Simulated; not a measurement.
A crystal relaxed with r2SCAN in a plane-wave code has space group Fd-3m:1 (No. 227) and a = 10.016 Å.

```tsv
atom	site	x	y	z
Al	16d	0.3750	0.8750	0.1250
Xx	8a	0.2500	0.2500	0.2500
S	32e	0.3843	0.1157	0.1157
```

r2SCAN gives an indirect gap of 2.92 eV, from K–Γ (0.56 of the way from K) to Γ; the least direct gap is 2.94 eV at Γ. Least and direct gap differ so little that the kind isn't settled. HSE06 gives an indirect gap of 3.43 eV, from K–Γ (0.56 of the way from K) to Γ; the least direct gap is 3.46 eV at Γ. With PBE0 the valence top lies at K–Γ (0.56 of the way from K) and the conduction bottom at Γ, 4.14 eV higher; the smallest vertical gap, at Γ, is 4.17 eV. Meshes: r2SCAN 4×4×4, HSE06 4×4×4, PBE0 4×4×4. r2SCAN's ε∞ is 5.8 in all directions.

Task: Which element is Xx?
A. Hg
B. Zn
C. Mg
D. Cd

Result: B. Xx is Zn: Al2ZnS4 (Fd-3m) from a database of computed structures. Around Al lie 6 S at 2.41 Å; around Zn lie 4 S at 2.33 Å; around S lie 1 Zn at 2.33 Å and 3 Al at 2.41 Å.

No spin polarisation and no zero-point or thermal motion.

Where an edge lies off the special points, it is a point of the mesh or the k point where a search put PBE's edge or least direct gap, reused for the other functionals, whose own edges may lie a little apart.

For a response run the program warns that the ground state's bands aren't all converged, so ε∞ carries an extra error.

Cost: 7 timed runs behind this (inputs of 14 atoms) took 9.2 s to 2.5 min of wall time each (median 24 s), on one NVIDIA H100 GPU, with 2 threads of AMD EPYC 7R13 (Zen 3). For example: PBE band structure, 9.2 s; PBE relaxation, 10 s; r2SCAN single point, 10 s; r2SCAN relaxation, 24 s; PBE0 single point, 1.8 min; HSE06 single point, 2.5 min. This isn't a like-for-like benchmark. The hosts were shared, and the program was a development build.
